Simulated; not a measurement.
**WO3 under pressure: fit and missing row**

WO3, P6/mmm, a = 7.443 Å, c = 3.827 Å. This isn't the usual stable structure of the compound. The program: PBE+U, PAW, 420 eV, Γ-centred 6×6×8 mesh on 12 atoms, Gaussian smearing 0.02 eV; U_eff W 6.20 eV; no spin polarisation. Cell and atoms are relaxed at each pressure, and no other structure is tried, so the rows at high pressure may lie past a change of phase.

```
V (Å³/atom) P (GPa)
          ?    29.98
     14.195    15.05
     14.673     8.00
     15.054     3.00
     15.303     0.00
     15.577    -3.05
```

Question: Take V0 = 15.303 Å³/atom, fit the third-order Birch–Murnaghan form to the other rows, and predict the missing volume.

Answer: With the Eulerian strain f = ½[(V0/V)^(2/3) − 1] and y = P/[3f(1 + 2f)^(5/2)], the form is the line y = B0 + 1.5 B0 (B0′ − 4) f. Rows (f, y): 0.02569, 172.3; 0.01421, 175.0; 0.00550, 176.9; -0.00588, 178.1. Means f = 0.009880, y = 175.58; Σ(Δf)² = 0.0005363, ΣΔfΔy = -0.09986; the slope is their ratio. y = 177.4 − 186.2 f GPa, so B0 = 177.4 GPa and B0′ = 4 + 2 × (-186.2)/(3 × 177.4) = 3.30. P = 29.98 GPa is met at f = 0.04729 (y = 168.59), so V = V0 (1 + 2f)^(−3/2) = 13.363 Å³/atom. The run gave 13.350 Å³/atom, so the fit is 0.013 Å³/atom too high, 0.58 % of the span of the series, against an rms of 0.001 Å³/atom on the fitted rows. The row lies outside the fitted range. A fourth-order term fitted to the same rows gives P = 29.51 GPa at this row's volume (the line 30.25, the run 29.98), no gain.

Spin–orbit coupling is left out, which can shift energies with elements as heavy as these.

Run times: 12 of the runs behind this (inputs of 12 atoms) needed 30 s to 3 min of wall time each (median 72 s), on 2 threads of Intel Xeon Platinum 8375C (Ice Lake) or Intel Xeon at 2.5 GHz (Skylake/Cascade Lake). Of these: PBE+U cell relaxation, 75 s. Launch command: `dft run input.yaml --threads 2 --pin off --max-ram 5120MiB --backend cpu --events-out ev --progress --plain --runs-dir out`. The hosts were shared with other jobs. The program was a development build.
